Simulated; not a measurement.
The system is BW2.

```
CELL_PARAMETERS angstrom
-2.78400 2.78400 2.37200
2.78400 -2.78400 2.37200
2.78400 2.78400 -2.37200
ATOMIC_POSITIONS crystal
W 0.83080 0.66920 0.50000
W 0.33080 0.83080 0.16160
W 0.16920 0.33080 0.50000
W 0.66920 0.16920 0.83840
B 0.75000 0.75000 0.00000
B 0.25000 0.25000 0.00000
```

```yaml
Program: an electronic-structure code
Task: relaxation of cell and atoms
Functional: PBE
Potentials_or_basis: built-in PAW
Cutoff: "420 eV (not typed: the program's choice for these potentials)"
k_mesh: 7 × 7 × 7
Occupations: fermi-dirac, width 0.05 eV
Spin: no spin polarisation
```

At the start: volume 12.26 Å³/atom.

Problem. Where does the relaxation end?

Solution. It ends after 6 steps and the volume is 12.43 Å³/atom (+1.4 %); space group I4/mcm (No. 140, to 0.05 Å).

Step by step:
```
step  energy change (eV)  largest force (eV/Å)  volume (Å³)
   1              0.0000                0.1125        73.54
   2             -0.0175                0.0263        74.63
   3             -0.0176                0.0076        74.58
   4             -0.0184                0.0075        74.58
   5             -0.0184                0.0003        74.59
   6             -0.0184                0.0003        74.59
```

Final structure:
```yaml
crystal:
  lattice:
    - [-2.79129, 2.79129, 2.39328]
    - [2.79129, -2.79129, 2.39328]
    - [2.79129, 2.79129, -2.39328]
  atoms:
    - { symbol: W, position: [0.83003, 0.66997, 0.50000] }
    - { symbol: W, position: [0.33003, 0.83003, 0.16007] }
    - { symbol: W, position: [0.16997, 0.33003, 0.50000] }
    - { symbol: W, position: [0.66997, 0.16997, 0.83993] }
    - { symbol: B, position: [0.75000, 0.75000, 0.00000] }
    - { symbol: B, position: [0.25000, 0.25000, 0.00000] }
```

Caveat: the plane-wave basis is chosen anew once the cell has moved, so the energies of steps on either side of that aren't comparable.

Timing: the PBE cell relaxation behind this (6 atoms in its input) took 21 s of wall time on 2 threads of AMD EPYC 7R43 (Zen 3), with a peak memory of 0.47 GiB. Launch command: `dft run input.yaml --threads 2 --pin off --max-ram 5632MiB --backend cpu --events-out ev --progress --plain --runs-dir out`. The host was shared, and the program was a development build.
